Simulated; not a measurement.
**ZrN as a strained film**

Method: DFT PBE, scalar-relativistic, plane waves, PAW. (420 eV cutoff, 14×14×10 k-mesh, Gaussian smearing of 0.10 eV, no spin polarisation)

The relaxed crystal:

```yaml
crystal:
  lattice:
    - [2.29730, 2.29730, 0.00000]
    - [-2.29730, 2.29730, 0.00000]
    - [0.00000, 0.00000, 4.59460]
  atoms:
    - { symbol: Zr, position: [0.50000, 0.50000, 0.00000] }
    - { symbol: Zr, position: [0.00000, 0.00000, 0.50000] }
    - { symbol: N, position: [0.00000, 0.00000, 0.00000] }
    - { symbol: N, position: [0.50000, 0.50000, 0.50000] }
```

The a-b plane is strained alike in both directions, as on a substrate, while c and the atoms relax within the symmetry that the strain leaves. Stress is positive in compression; energies are free energies at the smearing used, per atom. In a metal the modulus and the response of c depend on the k mesh and the smearing, and in simple metals such as Al they can be off by tens of per cent.

| strain (%) | c (Å) | σ in plane (GPa) | ΔE (meV/atom) |
| --- | --- | --- | --- |
| -4.5 | 4.6889 | 35.76 | 109.39 |
| -3.0 | 4.6559 | 21.63 | 46.12 |
| -1.5 | 4.6234 | 9.92 | 11.27 |
| +0.0 | 4.5946 | 0.28 | 0.00 |
| +1.5 | 4.5630 | -7.76 | 8.61 |
| +3.0 | 4.5391 | -14.54 | 34.55 |
| +4.5 | 4.5156 | -19.97 | 74.84 |

Task: Get the biaxial modulus twice, from the stresses and from the energies of the innermost pair.

Result: From stress: M = −Δσ/Δε = (9.92 − (-7.76)) / 0.030 = 589 GPa. Two in-plane directions each store σε/2, so the energy density is Mε²: M = (mean ΔE)/(V ε²) = 9.94 meV / (12.124 Å³ × 0.015²) × 0.16022 GPa Å³/meV = 584 GPa. The two agree.

Task: How well does Mε², with M from the stresses, predict the outermost points?

Result: 90.3 meV predicted against 109.4 computed at -4.5 %; 90.3 meV predicted against 74.8 computed at +4.5 %. Compression costs more than stretching, the usual sign of bonds that stiffen as they shorten.

Task: How does c respond, and up to what thickness can a film with 1 % or 2 % misfit stay coherent on a thick substrate?

Result: c answers with ε_c = −0.44 ε. In an isotropic solid that ratio is 2ν/(1 − ν), so ν = r/(2 + r) = 0.18. A film of thickness h stores Mε²h per area, 58.9 mJ/m² per nm at 1 %. The Matthews–Blakeslee balance for pure edge misfit dislocations, h = b/(8πf(1 + ν)) × (ln(h/b) + 1), with b taken as the in-plane vector a = 3.25 Å, solved by iteration, gives 3.8 nm at f = 1 % and 1.3 nm at 2 %. This is an isotropic estimate in which the moduli cancel; the real Burgers vector, glide system, anisotropy and slow kinetics can shift it by a factor of a few, mostly upward.

Wall times with 4 atoms in the input, where recorded: PBE single point, 20 s; PBE cell relaxation (6 runs), 88 s to 2.7 min each. They ran on one thread (processor not recorded). Launch command: `dft run input.yaml --threads 1 --pin off --max-ram 1331MiB --backend cpu --events-out ev --progress --plain --runs-dir out`. The times give a sense of scale, and aren't a controlled comparison. The program was a development build.
